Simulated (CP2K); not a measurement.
Runs of CP2K 2026.2 on BaC2. Symmetry: I4/mmm, No. 139, tetragonal system. The conventional cell has a = 4.407 Å, b = 4.407 Å, c = 7.269 Å, α = 90.00°, β = 90.00°, γ = 90.00°. Around Ba (site symmetry 4/mmm) lie 10 C at 3.00 to 3.18 Å. Around C (site symmetry 4mm) lie 1 C at 1.26 Å. The cell comes from a database or a generator and needn't be the stable form of this composition.

```tsv
level	potentials or basis	smearing	EPS_DEFAULT	NGRIDS	points a segment of the path (NPOINTS)	bands added on the path	gap on the mesh (eV)	pressure (GPa)	largest force (eV/Å)
TB-mBJ	POTENTIAL_UZH Ba GTH-PBE-q10, C GTH-PBE-q4; TZVP-MOLOPT-PBE-GTH basis	fermi-dirac 0.05 eV	1.0E-10	4	10	2	2.16	-	-
TASK	POTENTIAL_UZH Ba GTH-SCAN-q10, C GTH-SCAN-q4; TZVP-MOLOPT-SCAN-GTH basis	fermi-dirac 0.01 eV	1.0E-10	5	6	6	2.62	5.3	(b)
SCAN	POTENTIAL_UZH Ba GTH-SCAN-q10, C GTH-SCAN-q4; TZVP-MOLOPT-SCAN-GTH basis	fermi-dirac 0.01 eV	1.0E-9	5	6	6	2.00	-0.9	0.86
r2SCAN	POTENTIAL_UZH Ba GTH-SCAN-q10, C GTH-SCAN-q4; TZVP-MOLOPT-SCAN-GTH basis	fermi-dirac 0.1 eV	1.0E-10	4	6	6	(c)	-0.5	(a)
```

Alike in all rows: task band structure; no spin polarisation; cell as given; k mesh 9 × 9 × 9.

Question: Fill in the values left out.

Answer: (a) 0.78; (b) 1.40; (c) 1.98.

Caveats: spin-orbit coupling is left out, which moves the levels of the heavy elements; the basis of atomic orbitals isn't converged, which shifts pressures, moduli and gaps; the potentials were made for another functional, which shifts forces and pressure (some runs); this is a model potential without an energy functional, so only levels have meaning (some runs).

A k mesh can miss the band edges, and the runs leave out spin-orbit coupling on Ba.

Wall times with 3 atoms in the input: r2SCAN band structure, 92 s; TASK band structure, 96 s; SCAN band structure, 97 s; TB-mBJ band structure, 5 min. They ran on one thread of Arm Neoverse V2. Launch command: `OMP_NUM_THREADS=1 cp2k.psmp -i bac2_bands.inp -o bac2_bands.out`. Each time covers all that its run computed. The hosts were shared, so the times are rough.
